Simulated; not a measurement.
# InSb: a line through a two-coordinate scan

How does the energy of InSb (P4/mmm, No. 123; 2 atoms in the cell) vary with volume per atom, at c/a of the conventional cell = 2.130?

Computed with an electronic-structure code (DFT LDA, scalar-relativistic, plane waves, PAW, unless a step's input says otherwise).

3 further runs of the same task are left out: 2 that didn't finish, 1 set aside as unsound or not needed.

### Step 1. The starting structure

The structure is tetragonal, space group P4/mmm (No. 123). Conventional cell: a = 3.008 Å, b = 3.008 Å, c = 6.033 Å, α = 90.00°, β = 90.00°, γ = 90.00°. In (site symmetry 4/mmm) has 4 In at 3.01 Å and 2 Sb at 3.02 Å as nearest neighbours. Around Sb (site symmetry 4/mmm) lie 4 Sb at 3.01 Å and 2 In at 3.02 Å.

As a file:

```cif
data_structure
_symmetry_space_group_name_H-M 'P 1'
_symmetry_Int_Tables_number 1
_cell_length_a 3.0083
_cell_length_b 3.0083
_cell_length_c 6.0325
_cell_angle_alpha 90.000
_cell_angle_beta 90.000
_cell_angle_gamma 90.000
_cell_volume 54.59
loop_
_atom_site_label
_atom_site_type_symbol
_atom_site_fract_x
_atom_site_fract_y
_atom_site_fract_z
_atom_site_occupancy
In1 In 0.00000 0.00000 0.00000 1
Sb1 Sb 0.00000 0.00000 0.50000 1
```

It goes back to an entry of the Materials Project, which need not be the stable form.

This cell was relaxed beforehand with the same method: volume 27.30 Å³/atom, gap on the mesh none (metal).

### Step 2. Plan of the line

The energy is mapped over volume and the cell's shape.

- volume per atom: 5 values from 22.93 to 31.66 Å³
- c/a of the conventional cell: 5 values from 1.778 to 2.262

Nothing else is relaxed (symmetry fixes all fractional coordinates). Energies count from the relaxed crystal. Points are written as (first, second).

### Step 3. Grid point (22.93 Å³, 2.130)

Contents of input.yaml:

```yaml
crystal:
  lattice:
    - [2.7819669451, 0.0, 0.0]
    - [0.0, 2.7819669451, 0.0]
    - [0.0, 0.0, 5.9253113965]
  atoms:
    - { symbol: In, position: [0.0, 0.0, 0.0] }
    - { symbol: Sb, position: [0.0, 0.0, 0.5] }
basis:
  ecutwfc: 420
kpoints:
  mp_grid: { grid: [16, 16, 8] }
hamiltonian:
  xc: lda
  pseudopotentials: { kind: paw, paw: { folder: soft_1 } }
scf:
  occupations: { method: gaussian, width: 0.15 }
output:
  forces: true
  stress: true
  eigenvalues: true
```

Started as:

```bash
> dft run input.yaml --threads 1 --pin off --max-ram 2048MiB --backend cpu --events-out ev --progress --plain --runs-dir out
```

The program printed (excerpt; [...] marks lines left out):

```text
Warning: <dir> the record states the generating functional pbe (its physics header spells it `PBE`), which answers neither for hamiltonian.xc's functional nor for the lda family's — results may be inconsistent (PPs are generated against a specific XC)
[...]
Warning: RAYON_NUM_THREADS=1 ignored (pool sized by the plan → 1); use --threads N
[...]
Pseudopotentials: kind: paw
Pseudopotential: In, paw, valence charge 13, recommended cutoff 420 eV (normal), <dir>
Pseudopotential: Sb, paw, valence charge 15, recommended cutoff 420 eV (normal), <dir>
Functional definition: SPW92
[...]
Crystal: 2 atoms, lattice volume = 45.858 Å³
Basis set: ecut = 420 eV, 911 PW (Γ)
Bands: 18, of which v1, the nominal top of the filled ones, is band 14 counted from 1 (13 counted from 0)
Symmetry: 16 space group operations
Space group: P4/mmm (ITA 123), of the structure as read, at distance tolerance 3.6e-5 Å
k-points: 225 of 2048
[...]
SCF iter   1: F=—  HF=-11792.982120 eV  |F-HF|=—  |Δ(HF+E_count)|=         —  Δρ=2.88e-2  dr2=1.77e0  ethr=3.10e-3  ⟨swp⟩=5.7  Hψ=20494  notcnv=0
[...]
SCF iter   8: F=-11792.612733 eV  HF=-11792.612733 eV  |F-HF|=3.49e-9  |Δ(HF+E_count)|=   4.30e-8  Δρ=3.03e-6  dr2=6.47e-9  ethr=3.57e-10  ⟨swp⟩=7.2  Hψ=18490  notcnv=0
[...]
SCF converged after 8 iterations
Free energy (F): -11792.612733 eV
[...]
E sigma→0 (E₀):  -11792.608515 eV
Entropy (-TS):   -0.008435 eV (-4.217 meV/atom)
Fermi energy:    13.106351 eV
[...]
--- Forces (eV/Å), atoms counted from 1 ---
  atom   1  In     0.00000000     0.00000000     0.00000000
  atom   2  Sb     0.00000000     0.00000000     0.00000000
[...]
--- Stress (GPa, compression-positive) ---
       19.839076       0.000000       0.000000
        0.000000      19.839076       0.000000
        0.000000       0.000000       6.809261
  P = ⅓ Tr σ = 15.4958 GPa (154.958 kbar)
--- Band table (eV; the first three rows and the last of 225) ---
  k-point 0: bands = ["-16.4956", "-16.1990", "-15.9805", "-15.9805", "-15.9739", "-2.5625", "-2.1920", "-1.3744", "-1.3744", "-1.1736", "-0.5087", "4.8708", "6.9694", "17.8464", "18.7421", "18.7421", "21.9301", "22.5034"]
[...]
```

It took 10 s on 1 thread of Arm Neoverse V1, shared host; peak memory 0.41 GiB.

Energy on the map's scale: 207 meV/atom.

### Step 4. The run at (25.11 Å³, 2.130)

input.yaml: that of step 3 with these lines changed.

```diff
@@ -2,5 +2,5 @@
   lattice:
-    - [2.7819669451, 0.0, 0.0]
-    - [0.0, 2.7819669451, 0.0]
-    - [0.0, 0.0, 5.9253113965]
+    - [2.8676300733, 0.0, 0.0]
+    - [0.0, 2.8676300733, 0.0]
+    - [0.0, 0.0, 6.1077652931]
   atoms:
```

Started as:

```bash
> dft run input.yaml --threads 1 --pin off --max-ram 2048MiB --backend cpu --events-out ev --progress --plain --runs-dir out
```

The program printed (excerpt; [...] marks lines left out):

```text
Warning: <dir> the record states the generating functional pbe (its physics header spells it `PBE`), which answers neither for hamiltonian.xc's functional nor for the lda family's — results may be inconsistent (PPs are generated against a specific XC)
[...]
Warning: RAYON_NUM_THREADS=1 ignored (pool sized by the plan → 1); use --threads N
[...]
[... 4 set-up lines as earlier in the session ...]
[...]
Crystal: 2 atoms, lattice volume = 50.226 Å³
Basis set: ecut = 420 eV, 977 PW (Γ)
Bands: 18, of which v1, the nominal top of the filled ones, is band 14 counted from 1 (13 counted from 0)
[... 1 set-up line as earlier in the session ...]
Space group: P4/mmm (ITA 123), of the structure as read, at distance tolerance 3.7e-5 Å
k-points: 225 of 2048
[...]
SCF iter   1: F=—  HF=-11793.267470 eV  |F-HF|=—  |Δ(HF+E_count)|=         —  Δρ=2.67e-2  dr2=1.86e0  ethr=3.10e-3  ⟨swp⟩=5.7  Hψ=20596  notcnv=0
[...]
SCF iter   7: F=-11792.898447 eV  HF=-11792.898447 eV  |F-HF|=5.46e-8  |Δ(HF+E_count)|=   5.03e-7  Δρ=9.38e-6  dr2=9.81e-8  ethr=3.57e-10  ⟨swp⟩=6.3  Hψ=23112  notcnv=0
[...]
SCF converged after 7 iterations
Free energy (F): -11792.898447 eV
[...]
E sigma→0 (E₀):  -11792.893454 eV
Entropy (-TS):   -0.009987 eV (-4.993 meV/atom)
Fermi energy:    11.534851 eV
[...]
--- Forces (eV/Å), atoms counted from 1 ---
  atom   1  In    -0.00000000    -0.00000000     0.00000000
  atom   2  Sb     0.00000000    -0.00000000     0.00000000
[...]
--- Stress (GPa, compression-positive) ---
        9.172024      -0.000000      -0.000000
       -0.000000       9.172024      -0.000000
       -0.000000      -0.000000       0.299141
  P = ⅓ Tr σ = 6.2144 GPa (62.144 kbar)
--- Band table (eV; the first three rows and the last of 225) ---
  k-point 0: bands = ["-17.8055", "-17.5700", "-17.4132", "-17.4109", "-17.4109", "-3.8124", "-3.4732", "-2.8465", "-2.8465", "-2.6876", "-1.3353", "3.6770", "6.0372", "16.0442", "16.7807", "16.7807", "19.9989", "20.5751"]
[...]
```

Run time: 11 s. Hardware: 1 thread of Arm Neoverse V1, shared host; peak memory 0.42 GiB.

That is 64 meV/atom from the zero.

### Step 5. The run at (27.30 Å³, 2.130)

input.yaml: that of step 4 with these lines changed.

```diff
@@ -2,5 +2,5 @@
   lattice:
-    - [2.8676300733, 0.0, 0.0]
-    - [0.0, 2.8676300733, 0.0]
-    - [0.0, 0.0, 6.1077652931]
+    - [2.9484389234, 0.0, 0.0]
+    - [0.0, 2.9484389234, 0.0]
+    - [0.0, 0.0, 6.279880063]
   atoms:
```

Started as:

```bash
> dft run input.yaml --threads 1 --pin off --max-ram 2048MiB --backend cpu --events-out ev --progress --plain --runs-dir out
```

The program printed (excerpt; [...] marks lines left out):

```text
Warning: <dir> the record states the generating functional pbe (its physics header spells it `PBE`), which answers neither for hamiltonian.xc's functional nor for the lda family's — results may be inconsistent (PPs are generated against a specific XC)
[...]
Warning: RAYON_NUM_THREADS=1 ignored (pool sized by the plan → 1); use --threads N
[...]
[... 4 set-up lines as earlier in the session ...]
[...]
Crystal: 2 atoms, lattice volume = 54.593 Å³
Basis set: ecut = 420 eV, 1065 PW (Γ)
Bands: 18, of which v1, the nominal top of the filled ones, is band 14 counted from 1 (13 counted from 0)
[... 1 set-up line as earlier in the session ...]
Space group: P4/mmm (ITA 123), of the structure as read, at distance tolerance 3.8e-5 Å
k-points: 225 of 2048
[...]
SCF iter   1: F=—  HF=-11793.345309 eV  |F-HF|=—  |Δ(HF+E_count)|=         —  Δρ=2.48e-2  dr2=1.91e0  ethr=3.10e-3  ⟨swp⟩=5.6  Hψ=20654  notcnv=0
[...]
SCF iter   8: F=-11792.983425 eV  HF=-11792.983425 eV  |F-HF|=4.38e-9  |Δ(HF+E_count)|=   8.30e-8  Δρ=5.50e-6  dr2=2.19e-8  ethr=3.57e-10  ⟨swp⟩=7.7  Hψ=19209  notcnv=0
[...]
SCF converged after 8 iterations
Free energy (F): -11792.983425 eV
[...]
E sigma→0 (E₀):  -11792.978049 eV
Entropy (-TS):   -0.010752 eV (-5.376 meV/atom)
Fermi energy:    10.200556 eV
[...]
--- Forces (eV/Å), atoms counted from 1 ---
  atom   1  In    -0.00000000     0.00000000     0.00000000
  atom   2  Sb     0.00000000     0.00000000     0.00000000
[...]
--- Stress (GPa, compression-positive) ---
        2.545439       0.000000       0.000000
        0.000000       2.545439       0.000000
        0.000000       0.000000      -3.674592
  P = ⅓ Tr σ = 0.4721 GPa (4.721 kbar)
--- Band table (eV; the first three rows and the last of 225) ---
  k-point 0: bands = ["-18.9234", "-18.7374", "-18.6241", "-18.6189", "-18.6189", "-4.9020", "-4.5993", "-4.1076", "-4.1076", "-3.9806", "-2.0210", "2.6810", "5.2558", "14.5072", "15.1119", "15.1119", "18.3732", "18.9708"]
[...]
```

It took 13 s on 1 thread of Arm Neoverse V1, shared host; peak memory 0.43 GiB.

Energy on the map's scale: 22 meV/atom.

### Step 6. The run at (29.48 Å³, 2.130)

input.yaml: that of step 5 with these lines changed.

```diff
@@ -2,5 +2,5 @@
   lattice:
-    - [2.9484389234, 0.0, 0.0]
-    - [0.0, 2.9484389234, 0.0]
-    - [0.0, 0.0, 6.279880063]
+    - [3.0250513681, 0.0, 0.0]
+    - [0.0, 3.0250513681, 0.0]
+    - [0.0, 0.0, 6.443056909]
   atoms:
```

Started as:

```bash
> dft run input.yaml --threads 1 --pin off --max-ram 2048MiB --backend cpu --events-out ev --progress --plain --runs-dir out
```

The program printed (excerpt; [...] marks lines left out):

```text
Warning: <dir> the record states the generating functional pbe (its physics header spells it `PBE`), which answers neither for hamiltonian.xc's functional nor for the lda family's — results may be inconsistent (PPs are generated against a specific XC)
[...]
Warning: RAYON_NUM_THREADS=1 ignored (pool sized by the plan → 1); use --threads N
[...]
[... 4 set-up lines as earlier in the session ...]
[...]
Crystal: 2 atoms, lattice volume = 58.960 Å³
Basis set: ecut = 420 eV, 1133 PW (Γ)
Bands: 18, of which v1, the nominal top of the filled ones, is band 14 counted from 1 (13 counted from 0)
[... 1 set-up line as earlier in the session ...]
Space group: P4/mmm (ITA 123), of the structure as read, at distance tolerance 3.9e-5 Å
k-points: 225 of 2048
[...]
SCF iter   1: F=—  HF=-11793.294385 eV  |F-HF|=—  |Δ(HF+E_count)|=         —  Δρ=2.32e-2  dr2=1.91e0  ethr=3.10e-3  ⟨swp⟩=5.7  Hψ=20656  notcnv=0
[...]
SCF iter   8: F=-11792.943517 eV  HF=-11792.943517 eV  |F-HF|=2.58e-9  |Δ(HF+E_count)|=   6.32e-8  Δρ=5.91e-6  dr2=2.53e-8  ethr=3.57e-10  ⟨swp⟩=7.6  Hψ=19252  notcnv=0
[...]
SCF converged after 8 iterations
Free energy (F): -11792.943517 eV
[...]
E sigma→0 (E₀):  -11792.937951 eV
Entropy (-TS):   -0.011132 eV (-5.566 meV/atom)
Fermi energy:    9.068734 eV
[...]
--- Forces (eV/Å), atoms counted from 1 ---
  atom   1  In    -0.00000000    -0.00000000     0.00000000
  atom   2  Sb     0.00000000     0.00000000     0.00000000
[...]
--- Stress (GPa, compression-positive) ---
       -1.669112       0.000000       0.000000
        0.000000      -1.669112       0.000000
        0.000000       0.000000      -6.029371
  P = ⅓ Tr σ = -3.1225 GPa (-31.225 kbar)
--- Band table (eV; the first three rows and the last of 225) ---
  k-point 0: bands = ["-19.8953", "-19.7476", "-19.6641", "-19.6578", "-19.6578", "-5.8573", "-5.5901", "-5.1973", "-5.1973", "-5.0947", "-2.6070", "1.8383", "4.5910", "13.1816", "13.6708", "13.6708", "16.9823", "17.6112"]
[...]
```

It took 13 s on 1 thread of Arm Neoverse V1, shared host; peak memory 0.44 GiB.

On the map this point reads 42 meV/atom.

### Step 7. Grid point (31.66 Å³, 2.130)

input.yaml: that of step 6 with these lines changed.

```diff
@@ -2,5 +2,5 @@
   lattice:
-    - [3.0250513681, 0.0, 0.0]
-    - [0.0, 3.0250513681, 0.0]
-    - [0.0, 0.0, 6.443056909]
+    - [3.0979817355, 0.0, 0.0]
+    - [0.0, 3.0979817355, 0.0]
+    - [0.0, 0.0, 6.5983912984]
   atoms:
```

Started as:

```bash
> dft run input.yaml --threads 1 --pin off --max-ram 2048MiB --backend cpu --events-out ev --progress --plain --runs-dir out
```

The program printed (excerpt; [...] marks lines left out):

```text
Warning: <dir> the record states the generating functional pbe (its physics header spells it `PBE`), which answers neither for hamiltonian.xc's functional nor for the lda family's — results may be inconsistent (PPs are generated against a specific XC)
[...]
Warning: RAYON_NUM_THREADS=1 ignored (pool sized by the plan → 1); use --threads N
[...]
[... 4 set-up lines as earlier in the session ...]
[...]
Crystal: 2 atoms, lattice volume = 63.328 Å³
Basis set: ecut = 420 eV, 1207 PW (Γ)
Bands: 18, of which v1, the nominal top of the filled ones, is band 14 counted from 1 (13 counted from 0)
[... 1 set-up line as earlier in the session ...]
Space group: P4/mmm (ITA 123), of the structure as read, at distance tolerance 4.0e-5 Å
k-points: 225 of 2048
[...]
SCF iter   1: F=—  HF=-11793.163587 eV  |F-HF|=—  |Δ(HF+E_count)|=         —  Δρ=2.18e-2  dr2=1.90e0  ethr=3.10e-3  ⟨swp⟩=5.6  Hψ=20956  notcnv=0
[...]
SCF iter   8: F=-11792.825379 eV  HF=-11792.825379 eV  |F-HF|=4.12e-9  |Δ(HF+E_count)|=   2.91e-8  Δρ=6.02e-6  dr2=2.58e-8  ethr=3.57e-10  ⟨swp⟩=7.6  Hψ=19204  notcnv=0
[...]
SCF converged after 8 iterations
Free energy (F): -11792.825379 eV
[...]
E sigma→0 (E₀):  -11792.819496 eV
Entropy (-TS):   -0.011764 eV (-5.882 meV/atom)
Fermi energy:    8.102590 eV
[...]
--- Forces (eV/Å), atoms counted from 1 ---
  atom   1  In    -0.00000000     0.00000000     0.00000000
  atom   2  Sb    -0.00000000     0.00000000     0.00000000
[...]
--- Stress (GPa, compression-positive) ---
       -4.397002       0.000000       0.000000
        0.000000      -4.397002       0.000000
        0.000000       0.000000      -7.297368
  P = ⅓ Tr σ = -5.3638 GPa (-53.638 kbar)
--- Band table (eV; the first three rows and the last of 225) ---
  k-point 0: bands = ["-20.7510", "-20.6321", "-20.5704", "-20.5633", "-20.5633", "-6.7006", "-6.4652", "-6.1470", "-6.1470", "-6.0637", "-3.1186", "1.1162", "4.0187", "12.0263", "12.4126", "12.4126", "15.7742", "16.4422"]
[...]
```

It took 15 s on 1 thread of Arm Neoverse V1, shared host; peak memory 0.45 GiB.

That is 101 meV/atom from the zero.

### Step 8. The line in numbers

| volume per atom (Å³) | step | energy (meV/atom) | slope (meV/atom per Å³) | pressure (GPa) |
| --- | --- | --- | --- | --- |
| 22.93 | 3 | 207 | −97 | 15.5 |
| 25.11 | 4 | 64 | −39 | 6.2 |
| 27.30 | 5 | 22 | −3 | 0.5 |
| 29.48 | 6 | 42 | 19 | −3.1 |
| 31.66 | 7 | 101 | 33 | −5.4 |

Energies count from the relaxed crystal. Slopes come from the forces (and the stress, where the cell changes), not from differences of energies.

In words: Along the line the energy is lowest at 27.30 Å³, 22 meV/atom from the zero. Energies and slopes round the minimum, fitted together, put the minimum at 27.537 Å³, with a curvature of about 12 meV/atom per (Å³)². V·d²E/dV² there is about 54 GPa, a bulk modulus under this line's constraint. The well is lopsided: two grid steps out, the energy rises by 185 meV/atom towards smaller values and 79 meV/atom towards larger ones. The highest point computed, at 22.93 Å³, lies 185 meV/atom above the lowest. This is one cut through a surface in two coordinates; the map's lowest point lies off it. The runs treat Sb without spin-orbit coupling.
